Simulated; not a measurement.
FeO:

```xyz
2
Lattice="-1.6021 1.6021 2.0834 1.6021 -1.6021 2.0834 1.6021 1.6021 -2.0834" Properties=species:S:1:pos:R:3 pbc="T T T"
Fe    0.0000    0.0000    0.0000
O     0.0000    0.0000    2.0834
```

The cell comes from a database or a generator and needn't be the stable form of this composition.

Base run:

- Program: an electronic-structure code
- Functional: PBEsol
- Potentials or basis: built-in PAW
- Cutoff: 420 eV (not typed: the program's choice for these potentials)
- k mesh: 10 × 10 × 10
- Occupations: fermi-dirac, width 0.05 eV
- Spin: collinear spin, ferromagnetic start
- Starting moments: [3.0, 0.0] μB
- Fixed moment: 3 μB

Its results: pressure -25.5 GPa; site moments Fe +2.69; O +0.08 μB.

**Question.** The run is repeated on the same cell with these changes: fixed moment from 3 μB to 0.8 μB; moments at the start from [3.0, 0.0] to [0.8, 0.0]. What comes out?

**Answer.** Pressure -33.9 GPa; site moments Fe +0.74; O +0.02 μB.

Caveats: the total moment is fixed, so each spin has its own Fermi level; a cell with one magnetic atom can't hold antiferromagnetic order, which such compounds often take; the PAW data sets come from PBE, with cores solved anew for the run's functional, which leaves a small shift of forces and pressure; the thresholds are loose for stress; the pressure on the cell as given is tens of GPa (some runs).

Time and hardware: of two timed runs behind this (PBEsol single point; inputs of 2 atoms), the shorter took 3.5 s of wall time and the longer 6 s, on 2 threads of Arm Neoverse V1. Launch command: `dft run input.yaml --threads 2 --pin off --max-ram 5632MiB --backend cpu --events-out ev --progress --plain --runs-dir out`. The hosts were shared, so the times are rough. The program was a development build.
